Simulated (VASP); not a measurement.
# TlCl (Pm-3m) in VASP: notebook

Aim: see how the results for TlCl move with the level of theory and the settings. Levels: PBE, PBE0+TS, SCAN0, PBEsol+D3(BJ). Tasks: single point, atomic charges.

Everything below comes from runs of VASP 6.6.1. Logs are shortened: lines on timing, memory, paths and dates and some standing lists are left out, and cuts for length are marked.

## (1) Starting point

The structure is cubic, space group Pm-3m (No. 221). Conventional cell: a = 3.834 Å, b = 3.834 Å, c = 3.834 Å, α = 90.00°, β = 90.00°, γ = 90.00°. Tl (site symmetry m-3m) has 8 Cl at 3.32 Å as nearest neighbours. Cl (site symmetry m-3m) has 8 Tl at 3.32 Å as nearest neighbours.

## (2) Single point, PBE

Contents of INCAR:

```
PREC = Accurate ; ENCUT = 500
EDIFF = 1E-6 ; ISMEAR = 0
SIGMA = 0.05 ; LREAL = False
LASPH = True ; NELM = 100
ALGO = Normal ; ISIF = 2
LWAVE = False ; LCHARG = True
GGA = PE ; LELF = True
LVHAR = True
```

Contents of KPOINTS:

```
Automatic mesh
0
Gamma
  7 7 7
```

Contents of POSCAR:

```
TlCl
1.0
    3.8340000000      0.0000000000      0.0000000000
    0.0000000000      3.8340000000      0.0000000000
    0.0000000000      0.0000000000      3.8340000000
Tl Cl
1 1
Cartesian
    0.0000000000      0.0000000000      0.0000000000
    1.9170000000      1.9170000000      1.9170000000
```

Potentials or basis: VASP PAW PBE potentials, release 64 (Tl, Cl).

The run is started by

```bash
> cat potpaw_PBE.64/Tl/POTCAR potpaw_PBE.64/Cl/POTCAR > POTCAR
> mpirun -np 1 vasp_std > vasp.out
```

OUTCAR:

```text
PREC = Accurate
   ENCUT = 500
   EDIFF = 1E-6
   ISMEAR = 0
   LREAL = False
   LASPH = True
   NELM = 100
   ISIF = 2
   GGA = PE

 ion  position               nearest neighbor table
   1  0.000  0.000  0.000-   2 3.32   2 3.32   2 3.32   2 3.32   2 3.32   2 3.32   2 3.32   2 3.32

   2  0.500  0.500  0.500-   1 3.32   1 3.32   1 3.32   1 3.32   1 3.32   1 3.32   1 3.32   1 3.32

  LATTYP: Found a simple cubic cell.
 ALAT       =     3.8340000000

  Lattice vectors:

 A1 = (   3.8340000000,   0.0000000000,   0.0000000000)
 A2 = (   0.0000000000,   3.8340000000,   0.0000000000)
 A3 = (   0.0000000000,   0.0000000000,   3.8340000000)

Analysis of symmetry for initial positions (statically):
=====================================================================
 Subroutine PRICEL returns:
 Original cell was already a primitive cell.

 Routine SETGRP: Setting up the symmetry group for a
 simple cubic supercell.

 Subroutine GETGRP returns: Found 48 space group operations
 (whereof 48 operations were pure point group operations)
 out of a pool of 48 trial point group operations.

The static configuration has the point symmetry O_h .

Analysis of symmetry for dynamics (positions and initial velocities):
=====================================================================
 Subroutine PRICEL returns:
 Original cell was already a primitive cell.

 Routine SETGRP: Setting up the symmetry group for a
 simple cubic supercell.

 Subroutine GETGRP returns: Found 48 space group operations
 (whereof 48 operations were pure point group operations)
 out of a pool of 48 trial point group operations.

The dynamic configuration has the point symmetry O_h .

 Subroutine INISYM returns: Found 48 space group operations
 (whereof 48 operations are pure point group operations),
 and found     1 'primitive' translations

----------------------------------------------------------------------------------------

                                     Primitive cell

  volume of cell :      56.3581

  direct lattice vectors                    reciprocal lattice vectors
     3.834000000  0.000000000  0.000000000     0.260824204  0.000000000  0.000000000
     0.000000000  3.834000000  0.000000000     0.000000000  0.260824204  0.000000000
     0.000000000  0.000000000  3.834000000     0.000000000  0.000000000  0.260824204

  length of vectors
     3.834000000  3.834000000  3.834000000     0.260824204  0.260824204  0.260824204

  position of ions in fractional coordinates (direct lattice)
     0.000000000  0.000000000  0.000000000
     0.500000000  0.500000000  0.500000000

  ion indices of the primitive-cell ions
   primitive index   ion index
                 1           1
                 2           2

----------------------------------------------------------------------------------------

 KPOINTS: Automatic mesh

Automatic generation of k-mesh.
 Grid dimensions read from file:
 generate k-points for:    7    7    7

 Generating k-lattice:

  Cartesian coordinates                     Fractional coordinates (reciprocal lattice)
     0.037260601  0.000000000  0.000000000     0.142857143  0.000000000  0.000000000
     0.000000000  0.037260601  0.000000000     0.000000000  0.142857143  0.000000000
     0.000000000  0.000000000  0.037260601     0.000000000  0.000000000  0.142857143

  Length of vectors
     0.037260601  0.037260601  0.037260601

  Shift w.r.t. Gamma in fractional coordinates (k-lattice)
     0.000000000  0.000000000  0.000000000

 Subroutine IBZKPT returns following result:
 ===========================================

 Found     20 irreducible k-points:

 Following reciprocal coordinates:
            Coordinates               Weight
  0.000000  0.000000  0.000000      1.000000
  0.142857  0.000000  0.000000      6.000000
  0.285714  0.000000  0.000000      6.000000
  0.428571  0.000000  0.000000      6.000000
  0.142857  0.142857  0.000000     12.000000
  0.285714  0.142857  0.000000     24.000000
[... 12 lines left out ...]
  0.428571  0.428571  0.285714     24.000000
  0.428571  0.428571  0.428571      8.000000
   k-points           NKPTS =     20   k-points in BZ     NKDIM =     20   number of bands    NBANDS=      9
   number of dos      NEDOS =    301   number of ions     NIONS =      2
   total plane-waves  NPLWV =  21952
   dimension x,y,z NGX =    28 NGY =   28 NGZ =   28
   dimension x,y,z NGXF=    56 NGYF=   56 NGZF=   56
   ions per type =               1   1
   NGX,Y,Z   is equivalent  to a cutoff of  12.14, 12.14, 12.14 a.u.
   NGXF,Y,Z  is equivalent  to a cutoff of  24.28, 24.28, 24.28 a.u.
 SYSTEM =  unknown system
   PREC   = accura    normal or accurate (medium, high low for compatibility)
   ISTART =      0    job   : 0-new  1-cont  2-samecut
   ICHARG =      2    charge: 1-file 2-atom 10-const
   ISPIN  =      1    spin polarized calculation?
   LNONCOLLINEAR =      F non collinear calculations
   LSORBIT =      F    spin-orbit coupling
   LASPH  =      T    aspherical Exc in radial PAW
   ENCUT  =  500.0 eV  36.75 Ry    6.06 a.u.   6.99  6.99  6.99*2*pi/ulx,y,z
   NELM   =    100;   NELMIN=  2; NELMDL= -5     # of ELM steps
   EDIFF  = 0.1E-05   stopping-criterion for ELM
   LREAL  =      F    real-space projection
   EDIFFG = 0.1E-04   stopping-criterion for IOM
   NSW    =      0    number of steps for IOM
   IBRION =     -1    ionic relax: 0-MD 1-quasi-New 2-CG
   NFREE  =      0    steps in history (QN), initial steepest desc. (CG)
   ISIF   =      2    stress and relaxation
   ISYM   =      2    0-nonsym 1-usesym 2-fastsym
   POTIM  = 0.5000    time-step for ionic-motion
   TEBEG  =    0.0;   TEEND  =   0.0 temperature during run
   PSTRESS=    0.0 pullay stress
   NELECT =      10.0000    total number of electrons
   NUPDOWN=      -1.0000    fix difference up-down
   EMIN   =  10.00;   EMAX   =-10.00  energy-range for DOS
   EFERMI =   0.00;   METHOD = LEGACY
   ISMEAR =     0;   SIGMA  =   0.05  broadening in eV -4-tet -1-fermi 0-gaus
   EFERMI_NEDOS =   21; number of points for ismear=-14 and -15
   IALGO  =     38    algorithm
   IMIX   =      4    mixing-type and parameters
     AMIX     =   0.40;   BMIX     =  1.00
     AMIX_MAG =   1.60;   BMIX_MAG =  1.00
  volume/ion in A,a.u.               =      28.18       190.16
  Fermi-wavevector in a.u.,A,eV,Ry     =   0.919933  1.738421 11.514286  0.846276
  Thomas-Fermi vector in A             =   2.045182
   LORBIT       =      0    0 simple, 1 ext, 2 COOP (PROOUT), +10 PAW based schemes
   GGA     = PE    functional components
   LHFCALC =     F    Hartree Fock is set to
   AEXX    =    0.0000 exact exchange contribution
   IVDW    =     0    specifies the selected vdW correction
   LEPSILON=     F    determine dielectric tensor
   LRPA    =     F    only Hartree local field effects (RPA)
 non-spin polarized calculation
 Gauss-broadening in eV      SIGMA  =   0.05
  energy-cutoff  :      500.00
  volume of cell :       56.36
 maximum number of plane-waves:      1442
 NGX is ok and might be reduce to    28
   NGX = 13   NGY = 13   NGZ = 13

 number of electron      10.0000005 magnetization

 Free energy of the ion-electron system (eV)
  ---------------------------------------------------
  ext. energy  EPLUGINS =         0.00000000
  ---------------------------------------------------
  free energy    TOTEN  =        -6.06291700 eV

  energy without entropy =       -6.06291700  energy(sigma->0) =       -6.06291700

 E-fermi :   1.7651     XC(G=0):  -8.9879

 val. band max:        1.5094704746   @ k =   0.4286   0.0000   0.0000
 cond. band min:       4.0490779105   @ k =   0.4286   0.0000   0.0000
 fundamental gap:      2.5396074360
 Fermi energy:         1.7650878576

 k-point     1 :       0.0000    0.0000    0.0000
  band No.  band energies     occupation
      1     -12.0839      2.00000
      2      -2.8918      2.00000
      3       0.1682      2.00000
      4       0.1682      2.00000
      5       0.1682      2.00000
      6       9.2543      0.00000
      7       9.2543      0.00000
      8       9.4611      0.00000
      9       9.4611      0.00000

 k-point     2 :       0.1429    0.0000    0.0000
  band No.  band energies     occupation
      1     -12.0390      2.00000
      2      -3.0733      2.00000
      3       0.2419      2.00000
      4       0.2419      2.00000
      5       0.3294      2.00000
      6       7.6396      0.00000
      7       9.2294      0.00000
      8       9.2294      0.00000
      9       9.3838      0.00000

 k-point     3 :       0.2857    0.0000    0.0000
  band No.  band energies     occupation
      1     -11.9341      2.00000
      2      -3.4673      2.00000
      3       0.4158      2.00000
      4       0.4158      2.00000
      5       0.8159      2.00000
      6       5.6269      0.00000
      7       8.7078      0.00000
      8       8.7078      0.00000
      9       9.7665      0.00000

 k-point     4 :       0.4286    0.0000    0.0000
  band No.  band energies     occupation
      1     -11.8456      2.00000
      2      -3.7717      2.00000
      3       0.5651      2.00000
      4       0.5651      2.00000
      5       1.5095      2.00000
      6       4.0491      0.00000
      7       8.2938      0.00000
      8       8.2938      0.00000
      9      10.3255      0.00000

 k-point     5 :       0.1429    0.1429    0.0000
  band No.  band energies     occupation
      1     -11.9954      2.00000
      2      -3.1465      2.00000
      3      -0.1337      2.00000
      4       0.3054      2.00000
      5       0.7877      2.00000
      6       7.3313      0.00000
      7       7.9697      0.00000
      8       9.1114      0.00000
      9      10.0262      0.00000

 k-point     6 :       0.2857    0.1429    0.0000
  band No.  band energies     occupation
      1     -11.8937      2.00000
      2      -3.3678      2.00000
      3      -0.1995      2.00000
      4       0.4539      2.00000
      5       1.1713      2.00000
      6       5.6729      0.00000
      7       7.8243      0.00000
      8       8.7976      0.00000
      9      10.4288      0.00000
[... 121 lines left out ...]
 k-point    17 :       0.2857    0.2857    0.2857
  band No.  band energies     occupation
      1     -11.6945      2.00000
      2      -2.6818      2.00000
      3      -0.3562      2.00000
      4      -0.3562      2.00000
      5       0.7804      2.00000
      6       6.0235      0.00000
      7       6.0235      0.00000
      8       7.0848      0.00000
      9      12.1178      0.00000

 k-point    18 :       0.4286    0.2857    0.2857
  band No.  band energies     occupation
      1     -11.6337      2.00000
      2      -2.3549      2.00000
      3      -0.5754      2.00000
      4      -0.0850      2.00000
      5       0.3067      2.00000
      6       5.4312      0.00000
      7       5.4597      0.00000
      8       7.3001      0.00000
      9      11.5410      0.00000

 k-point    19 :       0.4286    0.4286    0.2857
  band No.  band energies     occupation
      1     -11.5834      2.00000
      2      -1.6460      2.00000
      3      -0.7379      2.00000
      4      -0.2567      2.00000
      5      -0.0574      2.00000
      6       5.0564      0.00000
      7       5.2093      0.00000
      8       6.3504      0.00000
      9      11.6014      0.00000

 k-point    20 :       0.4286    0.4286    0.4286
  band No.  band energies     occupation
      1     -11.5456      2.00000
      2      -0.9887      2.00000
      3      -0.3896      2.00000
      4      -0.3896      2.00000
      5      -0.2703      2.00000
      6       4.4625      0.00000
      7       4.4625      0.00000
      8       4.9906      0.00000
      9      12.5338      0.00000

------------------------ aborting loop because EDIFF is reached ----------------------------------------

  FORCE on cell =-STRESS in cart. coord.  units (eV):
  Direction    XX          YY          ZZ          XY          YZ          ZX
  --------------------------------------------------------------------------------------
  -------------------------------------------------------------------------------------
  Total        0.2248962      0.2248962      0.2248962      0.0000000      0.0000000     -0.0000000
  in kB        6.3934676      6.3934676      6.3934676      0.0000000      0.0000000     -0.0000000
  external PRESSURE =       6.3934676 kB  Pullay stress =       0.0000000 kB

 VOLUME and BASIS-vectors are now :
 -----------------------------------------------------------------------------
  energy-cutoff  :      500.00
  volume of cell :       56.36
      direct lattice vectors                 reciprocal lattice vectors
     3.834000000  0.000000000  0.000000000     0.260824204  0.000000000  0.000000000
     0.000000000  3.834000000  0.000000000     0.000000000  0.260824204  0.000000000
     0.000000000  0.000000000  3.834000000     0.000000000  0.000000000  0.260824204

 POSITION                                       TOTAL-FORCE (eV/Angst)
 -----------------------------------------------------------------------------------
      0.00000      0.00000      0.00000         0.000000      0.000000      0.000000
      1.91700      1.91700      1.91700         0.000000      0.000000      0.000000
 -----------------------------------------------------------------------------------
    total drift:                                0.000000      0.000000      0.000000

  FREE ENERGIE OF THE ION-ELECTRON SYSTEM (eV)
  ---------------------------------------------------
  free  energy   TOTEN  =        -6.0629169993 eV

  energy  without entropy=       -6.0629169993  energy(sigma->0) =       -6.06291700
```

It took 5.5 s on 1 thread of Intel Xeon Platinum 8488C (Sapphire Rapids), shared host; peak memory 0.16 GiB.

What came out:

| Item | Value |
| --- | --- |
| Free energy | -6.0629 eV |
| Pressure | 0.6 GPa |
| Band gap on the k mesh | 2.54 eV, direct |

Levels at points of the mesh, in eV from the valence-band top:
```csv
k point,band 1,band 2,band 3,band 4,band 5,band 6,band 7,band 8,band 9
"(0.00, 0.00, 0.00)",-13.59,-4.40,-1.34,-1.34,-1.34,7.74,7.74,7.95,7.95
```

Caveat: spin-orbit coupling is left out, which as a rule narrows the gap of such compounds by several tenths of an eV; an odd mesh through Γ misses points on the zone boundary, where band edges often lie.

## (3) Single point, PBE

Contents of run.py:

```python
from ase.calculators.vasp import Vasp
from ase.dft.bandgap import bandgap
from ase.io import read

atoms = read('TlCl.cif', primitive_cell=True, subtrans_included=False)
calc = Vasp(
    directory='calc',
    xc='pbe',
    pp='PBE',
    setups='minimal',
    prec='Accurate',
    encut=500,
    ediff=1e-06,
    ismear=0,
    sigma=0.05,
    lreal=False,
    lasph=True,
    nelm=60,
    algo='Normal',
    isif=2,
    lwave=False,
    lcharg=False,
    kpts=[7, 7, 7],
    gamma=True,
)
atoms.calc = calc

print('energy (eV):', atoms.get_potential_energy())
print('free energy (eV):', atoms.get_potential_energy(force_consistent=True))
print('forces (eV/A):')
print(atoms.get_forces())
print('stress (eV/A^3, Voigt):', atoms.get_stress())
print('Fermi level (eV):', calc.get_fermi_level())
gap, top, bottom = bandgap(calc)
print('band gap (eV):', gap, 'from (spin, k, band)', top, 'to', bottom)
```

Contents of TlCl.cif:

```cif
data_TlCl
_cell_length_a 3.83400000
_cell_length_b 3.83400000
_cell_length_c 3.83400000
_cell_angle_alpha 90.00000000
_cell_angle_beta 90.00000000
_cell_angle_gamma 90.00000000
_space_group_name_H-M_alt 'Pm-3m'
_space_group_name_Hall '-P 4 2 3'
_space_group_IT_number 221
loop_
_space_group_symop_operation_xyz
'x,y,z'
'-x,-y,-z'
'-y,x,z'
'y,-x,-z'
'-x,-y,z'
'x,y,-z'
'y,-x,z'
'-y,x,-z'
'x,-y,-z'
'-x,y,z'
'-y,-x,-z'
'y,x,z'
'-x,y,-z'
'x,-y,z'
'y,x,-z'
'-y,-x,z'
'z,x,y'
'-z,-x,-y'
'z,-y,x'
'-z,y,-x'
'z,-x,-y'
'-z,x,y'
'z,y,-x'
'-z,-y,x'
'-z,x,-y'
'z,-x,y'
'-z,-y,-x'
'z,y,x'
'-z,-x,y'
'z,x,-y'
'-z,y,x'
'z,-y,-x'
'y,z,x'
'-y,-z,-x'
'x,z,-y'
'-x,-z,y'
'-y,z,-x'
'y,-z,x'
'-x,z,y'
'x,-z,-y'
'-y,-z,x'
'y,z,-x'
'-x,-z,-y'
'x,z,y'
'y,-z,-x'
'-y,z,x'
'x,-z,y'
'-x,z,-y'
loop_
_atom_site_label
_atom_site_type_symbol
_atom_site_symmetry_multiplicity
_atom_site_Wyckoff_symbol
_atom_site_fract_x
_atom_site_fract_y
_atom_site_fract_z
_atom_site_occupancy
Tl1 Tl 1 a 0.0000000000 0.0000000000 0.0000000000 1
Cl1 Cl 1 b 0.5000000000 0.5000000000 0.5000000000 1
```

Potentials or basis: VASP PAW PBE potentials, release 64 (Tl, Cl).

The run is started by

```bash
> python run.py
```

Run time: 8.2 s. Hardware: 1 thread of Intel Xeon Platinum 8488C (Sapphire Rapids), shared host; peak memory 0.16 GiB.

The run converged. Its results:

```yaml
Free_energy: -6.0629 eV
Pressure: 0.6 GPa
Band_gap_on_the_k_mesh: 2.54 eV, direct
```

Levels at points of the mesh, in eV from the valence-band top:
```tsv
k point	band 1	band 2	band 3	band 4	band 5	band 6	band 7	band 8	band 9
(0.00, 0.00, 0.00)	-13.59	-4.40	-1.34	-1.34	-1.34	7.74	7.74	7.95	7.95
```

Caveat: spin-orbit coupling is left out, which as a rule narrows the gap of such compounds by several tenths of an eV; an odd mesh through Γ misses points on the zone boundary, where band edges often lie.

(Part 1 of 2 ends here.)
